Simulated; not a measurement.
# TiRu (Pm-3m): reference runs

How does TiRu come out in PBE? The cell is run as given and disturbed.

Everything below comes from runs of the program. Logs are shortened: lines on timing, memory, paths and dates and some standing lists are left out, and cuts for length are marked.

### Step 1. Starting point

It takes space group Pm-3m (No. 221, cubic). The conventional cell has a = 3.067 Å, b = 3.067 Å, c = 3.067 Å, α = 90.00°, β = 90.00°, γ = 90.00°. Around Ru (site symmetry m-3m) lie 8 Ti at 2.66 Å. Ti (site symmetry m-3m) has 8 Ru at 2.66 Å as nearest neighbours.

### Step 2. Single point, PBE

input.yaml reads:

```yaml
crystal:
  lattice:
    - [3.067, 0.0, 0.0]
    - [0.0, 3.067, 0.0]
    - [0.0, 0.0, 3.067]
  atoms:
    - { symbol: Ru, position: [0.0, 0.0, 0.0] }
    - { symbol: Ti, position: [0.5, 0.5, 0.5] }
hamiltonian:
  xc: pbe
  pseudopotentials: { kind: paw }
kpoints:
  mp_grid: { grid: [9, 9, 9] }
scf:
  occupations: { method: fermi_dirac, width: 0.05 }
output:
  forces: true
  stress: true
  eigenvalues: true
```

Potentials or basis: built-in PAW.

Started as:

```sh
$ dft run input.yaml --threads 2 --pin off --max-ram 5120MiB --backend cpu --events-out ev --progress --plain --runs-dir out
```

The program printed:

```text
Warning: RAYON_NUM_THREADS=2 ignored (pool sized by the plan → 2); use --threads N
Engine: dft, x86_64-unknown-linux-gnu
Pseudopotentials: kind: paw
Pseudopotential: Ru, paw, valence charge 16, recommended cutoff 420 eV (normal), Ru.paw
Pseudopotential: Ti, paw, valence charge 12, recommended cutoff 420 eV (normal), Ti.paw
Functional definition: PBE
  parameter kappa = 0.804
  parameter beta = 0.06672455060314922
  exchange = pbe_x(kappa = kappa, mu = beta*pi^2/3)
  correlation = pbe_c(beta = beta)
Crystal: 2 atoms, lattice volume = 28.850 Å³
Basis set: ecut = 420 eV, 587 PW (Γ), exchange–correlation on 48×48×48 points (8 copies of the dense FFT grid, shifted against one another)
Bands: 18, of which v1, the nominal top of the filled ones, is band 14 counted from 1 (13 counted from 0)
Symmetry: 48 space group operations
Space group: Pm-3m (ITA 221), of the structure as read, at distance tolerance 3.1e-5 Å
k-points: 35 of 729
Non-local potential: Ru, projectors of the file, l = 0: 3, l = 1: 2, l = 2: 2, l = 3: 1
Non-local potential: Ti, projectors of the file, l = 0: 3, l = 1: 2, l = 2: 3, l = 3: 1
PAW form: soft (Blöchl's): semilocal exchange-correlation on the pseudo side does not see the compensation charge
PAW one-centre angular grid: Ru, 590 points (default); XC on 64 Gauss nodes
PAW one-centre angular grid: Ti, 590 points (default); XC on 64 Gauss nodes
Initial density: superposition of atomic densities (neutral atoms: chi_scale 0, normalization atom), corrected by the library's trained network
Initial wavefunctions: pseudopotential atomic-orbital guess
Functional: x = pbe(κ = 0.804, μ = 0.2195149727645171), c = pbe(β = 0.06672455060314922)
SCF iter   1: F=—  HF=-8379.851975 eV  |F-HF|=—  |Δ(HF+E_count)|=         —  Δρ=2.34e-3  dr2=2.12e-3  ethr=1.77e-3  ⟨swp⟩=4.8  Hψ=2531  notcnv=0
preconditioner: auto → none  [insulator: Δε(μ)=0.206 eV  Ē_g=4.418 eV  σ=0.050 eV  W_gap=0.77  n_scr=6 (ndim 8)  ℏωp=23.9 eV  f_vac=0.000  D(μ)=0.29/eV (n_scr^D=0)  ε∞_Penn≈30.4]
SCF iter   2: F=—  HF=-8379.852177 eV  |F-HF|=—  |Δ(HF+E_count)|=   2.02e-4  Δρ=9.11e-4  dr2=2.18e-4  ethr=7.58e-6  ⟨swp⟩=2.1  Hψ=1361  notcnv=0
SCF iter   3: F=—  HF=-8379.852196 eV  |F-HF|=—  |Δ(HF+E_count)|=   1.94e-5  Δρ=2.93e-4  dr2=2.34e-5  ethr=7.80e-7  ⟨swp⟩=2.5  Hψ=979  notcnv=0
SCF iter   4: F=—  HF=-8379.852210 eV  |F-HF|=—  |Δ(HF+E_count)|=   1.32e-5  Δρ=5.23e-5  dr2=1.49e-7  ethr=8.37e-8  ⟨swp⟩=2.4  Hψ=948  notcnv=0
iter 5 did not close the SCF: its close was put off for the readings that it lacked (scf_convergence_deferred on its scf_iter line)
SCF iter   5: F=-8379.852210 eV  HF=-8379.852210 eV  |F-HF|=1.51e-8  |Δ(HF+E_count)|=   2.41e-7  Δρ=8.99e-6  dr2=2.02e-8  ethr=5.33e-10  ⟨swp⟩=2.1  Hψ=1094  notcnv=0
SCF iter   6: F=-8379.852210 eV  HF=-8379.852210 eV  |F-HF|=3.64e-12  |Δ(HF+E_count)|=  1.78e-10  Δρ=1.70e-6  dr2=9.16e-11  ethr=7.22e-11  ⟨swp⟩=2.0  Hψ=1915  notcnv=0
the search or the solves at the SCF's close seem to have found levels that the self-consistency loop had missed (the run counts 1). By its estimate they hold under 1e-12 electrons; where the run keeps them, the occupations were computed again with them
SCF 1 converged in 6 iterations: F = -8379.852210 eV  dr2 = 9.16e-11
SCF converged after 6 iterations
Free energy (F): -8379.852210 eV
Harris-Foulkes:  -8379.852210 eV  (|F-HF|=3.64e-12)
Internal energy: -8379.849418 eV  (E = F + TS)
E sigma→0 (E₀):  -8379.850814 eV
Entropy (-TS):   -0.002792 eV (-1.396 meV/atom)
Fermi energy:    19.264927 eV
--- Per-component energies (eV) ---
  E_band       = -209.640877
  E_kinetic    = 789.390976
  E_local      = -2074.910911  (includes V_loc(G=0)·N_el)
  E_nonlocal   = 349.540555
  E_hartree    = 740.850117
  E_xc         = -289.591106
  E_vxc        = -363.260194  (∫ρ·V_xc dr)
  E_paw        = -4507.990580  (= ΣΔE_a)
  E_vpaw       = -392.101497  (= ΣTr[D̂ρ^β])
  E_aug_tail   = -0.000044  (compensation charges beyond the density's cutoff)
  E_ewald      = -3387.138424
  E_smearing   = -0.002792  (= −TS)
  E_closure    = 0.000000  (closes the sum)
  Σ components = -8379.852210   (vs F -8379.852210, Δ=0.00e0)
--- Forces (eV/Å), atoms counted from 1 ---
  atom   1  Ru    -0.00000000     0.00000000    -0.00000000
  atom   2  Ti     0.00000000    -0.00000000    -0.00000000
  max |Σ_I F_I| component: 3.52e-29 eV/Å
--- Stress (GPa, compression-positive) ---
        3.220302      -0.000000       0.000000
       -0.000000       3.220302       0.000000
        0.000000       0.000000       3.220302
  P = ⅓ Tr σ = 3.2203 GPa (32.203 kbar)
--- Band table (eV; the first three rows and the last of 35) ---
  k-point 0: bands = ["-53.3603", "-37.8307", "-23.3122", "-23.3122", "-23.3122", "-13.9647", "-13.9647", "-13.9647", "12.1012", "14.3675", "14.3675", "17.8114", "17.8114", "17.8114", "20.8220", "20.8220", "22.5306", "22.5306"]
  k-point 1: bands = ["-53.3589", "-37.8288", "-23.3282", "-23.3098", "-23.3098", "-13.9945", "-13.9651", "-13.9651", "12.3560", "14.4894", "14.5537", "17.7717", "17.7717", "17.8943", "20.5916", "20.9044", "22.1033", "22.1033"]
  k-point 2: bands = ["-53.3555", "-37.8239", "-23.3685", "-23.3037", "-23.3037", "-14.0693", "-13.9661", "-13.9661", "13.0658", "14.8395", "15.0484", "17.6826", "17.6826", "18.1269", "19.9736", "21.1096", "21.2432", "21.2432"]
  k-point 34: bands = ["-53.3279", "-37.7690", "-23.4255", "-23.4240", "-23.4240", "-14.1627", "-14.1627", "-14.1588", "15.7343", "15.8722", "15.8722", "17.7747", "17.7747", "17.8079", "19.9880", "19.9880", "22.1385", "22.1385"]
```

Run time: 1.1 s. Hardware: 2 threads of Intel Xeon Platinum 8259CL at 2.50GHz (Skylake/Cascade Lake), shared host; peak memory 0.35 GiB.

What came out:

| Property | Result |
| --- | --- |
| Free energy | -8379.8522 eV |
| Pressure | 3.2 GPa |
| Band gap on the k mesh | none (metal or under the smearing width) |

Levels at points of the mesh, in eV from the Fermi level:
```
           k point  band 10  band 11  band 12  band 13  band 14  band 15  band 16  band 17  band 18
(0.00, 0.00, 0.00)    -4.90    -4.90    -1.45    -1.45    -1.45     1.56     1.56     3.27     3.27
```

### Step 3. Single point, PBE (atoms moved at random, drawn with an rms of 0.05 Å)

input.yaml: that of step 2 with these lines changed.

```diff
@@ -6,4 +6,4 @@
   atoms:
-    - { symbol: Ru, position: [0.0, 0.0, 0.0] }
-    - { symbol: Ti, position: [0.5, 0.5, 0.5] }
+    - { symbol: Ru, position: [-0.011197, 0.017202, -0.001836] }
+    - { symbol: Ti, position: [0.486612, 0.486484, 0.501047] }
 hamiltonian:
@@ -19 +19,5 @@
   eigenvalues: true
+  write_density: true
+  write_potential: true
+  elf: true
+  volumetric_format: npy
```

Potentials or basis: built-in PAW.

Started as:

```sh
$ dft run input.yaml --threads 2 --pin off --max-ram 5120MiB --backend cpu --events-out ev --progress --plain --runs-dir out
```

Run time: 9.9 s. Hardware: 2 threads of Intel Xeon Platinum 8259CL at 2.50GHz (Skylake/Cascade Lake), shared host; peak memory 0.54 GiB.

The run converged. Its results:

| Quantity | Value |
| --- | --- |
| Free energy | -8379.8256 eV |
| Pressure | 3.8 GPa |
| Largest force | 0.568 eV/Å |
| Band gap on the k mesh | none (metal or under the smearing width) |

Forces in eV/Å, atoms in the order of the input:
```
Ru  -0.040 -0.564  0.053
Ti   0.040  0.564 -0.053
```

Stress tensor (GPa, compression positive):
```
 3.87  0.03  0.00
 0.03  3.62 -0.03
 0.00 -0.03  3.87
```

Levels at points of the mesh, in eV from the Fermi level:
| k point | band 12 | band 13 | band 14 | band 15 | band 16 | band 17 |
| --- | --- | --- | --- | --- | --- | --- |
| (0.00, 0.00, 0.00) | -1.51 | -1.45 | -1.45 | 1.47 | 1.57 | 3.22 |
